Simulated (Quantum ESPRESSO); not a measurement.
SnAs under changes of volume

One of the cells (22.918 Å³/atom); the others are scaled copies at fixed shape and fractional positions:

```
Sn As
1.0
     0.00000    2.84050    2.84050
     2.84050    0.00000    2.84050
     2.84050    2.84050    0.00000
Sn As
1 1
Direct
  0.00000 0.00000 0.00000
  0.50000 0.50000 0.50000
```

| Item | Value |
| --- | --- |
| Program | Quantum ESPRESSO 7.5 |
| Functional | PBE |
| Dispersion | D3(BJ) |
| Potentials or basis | PseudoDojo 0.4.1 SR PBE standard |
| Cutoff | 1143 eV |
| Density cutoff | 4572 eV |
| k mesh | 8 × 8 × 8 |
| Occupations | fermi-dirac, width 0.05 eV |
| Spin | no spin polarisation |

```tsv
volume (Å³/atom)	energy over the lowest point (meV/atom)	pressure (GPa)
21.543	46.65	7.9
22.002	?	?
22.460	13.40	3.9
22.918	4.63	2.3
23.377	0.29	0.8
23.835	0.00	-0.6
24.294	3.41	-1.8
```

Question: What does the run at 22.002 Å³/atom give?

Answer: Energy over the lowest point 27.16 meV/atom; pressure 5.8 GPa.

Worked out: A Birch-Murnaghan fit of order 3 (a polynomial in V^(-2/3)) to the other rows has its minimum at 23.64 Å³/atom with B0 = V·E''(V) = 69 GPa and B' = 4.4. It gives 27.23 meV/atom at 22.002 Å³/atom, against the run's 27.16, and -dE/dV = 5.8 GPa, against 5.8.

Energies are extrapolated to zero smearing.

Caveats: pairwise dispersion overbinds metals, which lowers pressure and volume.

Time and hardware: 7 timed runs behind this (PBE+D3(BJ) single point; inputs of 2 atoms) took 39 to 44 s of wall time each (median 41 s), on one thread of Arm Neoverse V1. Launch command: `OMP_NUM_THREADS=1 pw.x -in pw.in > pw.out`. The hosts were shared with other jobs, which can slow a run.
